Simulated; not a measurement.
A calculation with the unnamed code. Plane-wave DFT: natural occupations of the f shells on orthogonalised atomic orbitals at the end of the run, rising, by spin; atoms or cell relaxed as the task says.

```
cell
1.0
    -0.0140   -4.2881    6.7187
     0.0140   -4.2881   -6.7187
     7.4225    4.2881    0.0136
Al Gd Ge
8 4 8
Direct
  0.5949 0.7384 0.3333
  0.5949 0.7384 0.8333
  0.0949 0.2384 0.3333
  0.0949 0.2384 0.8333
  0.4051 0.2616 0.6667
  0.4051 0.2616 0.1667
  0.9051 0.7616 0.6667
  0.9051 0.7616 0.1667
  0.2500 0.7500 0.0000
  0.2500 0.7500 0.5000
  0.7500 0.2500 0.0000
  0.7500 0.2500 0.5000
  0.2870 0.0463 0.3333
  0.2870 0.0463 0.8333
  0.7870 0.5463 0.3333
  0.7870 0.5463 0.8333
  0.7130 0.9537 0.6667
  0.7130 0.9537 0.1667
  0.2130 0.4537 0.6667
  0.2130 0.4537 0.1667
```

Starting moments (μB): Gd number 1 7.63, Gd number 2 7.63, Gd number 3 7.63, Gd number 4 7.63; others 0.

cell charge: 0 e
spin: collinear
scf start: atoms
lower state search: off
functional: PBE
wave cutoff: 420 eV
k mesh: 3, 3, 3
k shift: 0, 0, 0 mesh steps
gaussian smearing: 0.05 eV
task: single point

Problem. How are the f shells occupied at the end?

Solution. 

| shell atom | shell element | shell spin | shell occupation 1 (e) | shell occupation 2 (e) | shell occupation 3 (e) | shell occupation 4 (e) | shell occupation 5 (e) | shell occupation 6 (e) | shell occupation 7 (e) |
| --- | --- | --- | --- | --- | --- | --- | --- | --- | --- |
| 9 | Gd | up | 1 | 1 | 1 | 1 | 1 | 1 | 1 |
| 9 | Gd | down | 0.01 | 0.02 | 0.02 | 0.02 | 0.03 | 0.03 | 0.06 |
| 10 | Gd | up | 1 | 1 | 1 | 1 | 1 | 1 | 1 |
| 10 | Gd | down | 0.01 | 0.02 | 0.02 | 0.02 | 0.03 | 0.03 | 0.06 |
| 11 | Gd | up | 1 | 1 | 1 | 1 | 1 | 1 | 1 |
| 11 | Gd | down | 0.01 | 0.02 | 0.02 | 0.02 | 0.03 | 0.03 | 0.06 |
| 12 | Gd | up | 1 | 1 | 1 | 1 | 1 | 1 | 1 |
| 12 | Gd | down | 0.01 | 0.02 | 0.02 | 0.02 | 0.03 | 0.03 | 0.06 |

Caveats: Gd without a U keeps its half-filled shell, but its 4f levels lie too near the Fermi level; occupations loosely converged; open f or d shells may hold a state above the lowest.

Wall times: PBE single point (20 atoms), 11 s; PBE cell relaxation (5 atoms), 15 s. They ran on 8 threads of AMD EPYC 9R45 (Zen 5). Launch command: `dft run input.yaml --threads 8 --pin off --max-ram 14336MiB --backend cpu --events-out ev --progress --plain --runs-dir out`. This isn't a like-for-like benchmark. The hosts were shared with other jobs. The program was a development build.
